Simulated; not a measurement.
Run this with the program through its Python package and show what comes out.

The script reads `labr2.yaml`:
```yaml
crystal:
  lattice:
    - [4.0988, 0.0, 0.0]
    - [-2.0494, 3.549665, 0.0]
    - [0.0, 0.0, 13.9]
  atoms:
    - { symbol: La, position: [0.0, 0.0, 0.25] }
    - { symbol: La, position: [0.0, 0.0, 0.75] }
    - { symbol: Br, position: [0.333333, 0.666667, 0.3907] }
    - { symbol: Br, position: [0.666667, 0.333333, 0.8907] }
    - { symbol: Br, position: [0.333333, 0.666667, 0.1093] }
    - { symbol: Br, position: [0.666667, 0.333333, 0.6093] }
kpoints:
  mp_grid: { grid: [7, 7, 2] }
hamiltonian:
  xc: lda
scf:
  occupations: { method: cold, width: 0.15 }
  mixing: { preconditioner: kerker_dos }
output:
  forces: true
  stress: true
md:
  timestep: 1.0
  n_steps: 500
  ensemble: nvt_langevin
  temperature: 300.0
```

Script `labr2.py`:
```python
'''Turn an input file for LaBr2 into a chain of calls.'''

import dft as az

setup = az.Calculation.from_yaml('labr2.yaml')
print(setup.to_python())
```

```console
$ python labr2.py
(
    az.Lattice.of(((4.0988, 0.0, 0.0), (-2.0494, 3.549665, 0.0), (0.0, 0.0, 13.9)))
    .atom("La", (0.0, 0.0, 0.25))
    .atom("La", (0.0, 0.0, 0.75))
    .atom("Br", (0.333333, 0.666667, 0.3907))
    .atom("Br", (0.666667, 0.333333, 0.8907))
    .atom("Br", (0.333333, 0.666667, 0.1093))
    .atom("Br", (0.666667, 0.333333, 0.6093))
    .calculation()
    .kpoints(7, 7, 2)
    .functional("lda")
    .mixing(preconditioner="kerker_dos")
    .occupations(method="cold", width=0.15)
    .md(timestep=1.0, steps=500, ensemble="nvt_langevin", temperature=300.0)
    .forces()
    .stress()
)
```

The input is only written out: it wasn't run, and its settings aren't tested.

Timing: the run behind this (6 atoms in its input) took 0.4 s on one thread of AMD EPYC 7R43 (Zen 3). The host was shared, and the program was a development build.
